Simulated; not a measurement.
# YN: what symmetry allows forces and stress to be

```yaml
crystal:
  lattice:
    - [0.00000, 2.76453, 2.76453]
    - [2.76453, 0.00000, 2.76453]
    - [2.71157, 2.71157, 0.05296]
  atoms:
    - { symbol: Y, position: [0.99346, 0.99346, 0.01962] }
    - { symbol: N, position: [0.75654, 0.75654, 0.73038] }
```

Theory: DFT PBE, scalar-relativistic, plane waves, PAW.

Plane waves to 420 eV, a k mesh through Γ of 10×10×10 on the computed 2-atom cell and Gaussian smearing (0.02 eV); no spin polarisation.

This distorted cell has space group R3m, with 6 operations.

**Question.** Without a calculation: in which directions can each atom feel a force?

**Answer.** A force must be left unchanged by every operation that keeps its atom in place, so it lies in the space that those operations leave fixed. Atoms that the group maps onto each other feel forces of one size.
```json
{"atom": "Y1", "site symmetry": "3m", "operations at the site": "6", "equivalent to atom": "1", "allowed force (Cartesian)": "along (0.58, 0.58, -0.58)"}
{"atom": "N2", "site symmetry": "3m", "operations at the site": "6", "equivalent to atom": "2", "allowed force (Cartesian)": "along (0.58, 0.58, -0.58)"}
```

That leaves 2 independent force components of 6, tied by 1 condition that the forces sum to zero, so 1 remains. A relaxation in this cell that keeps the symmetry moves the atoms in these directions alone.

**Question.** And the stress tensor?

**Answer.** It must be invariant under the point group, which leaves 2 independent components: xx = yy, xx = zz, yy = zz, yz = xz. Further linear relations between components hold in this frame.

**Question.** Do the computed values obey this?

**Answer.** Yes. Forces (eV/Å):
```
Y1  -0.570 -0.570  0.570
N2   0.570  0.570 -0.570
```

Stress (GPa, compression positive, xx yy zz yz xz xy): -8.69 -8.69 -8.69 -2.10 -2.10 2.10. The program imposes the same operations on density, forces and stress, so this confirms the analysis and is no independent test of the calculation.

This zinc-blende form isn't the usual stable structure of the compound.

The PBE single point behind this (2 atoms in its input) took 9.8 s (wall time) on one thread (processor not recorded). The command was `dft run input.yaml --threads 1 --pin off --max-ram 1331MiB --backend cpu --events-out ev --progress --plain --runs-dir out`. The program was a development build.
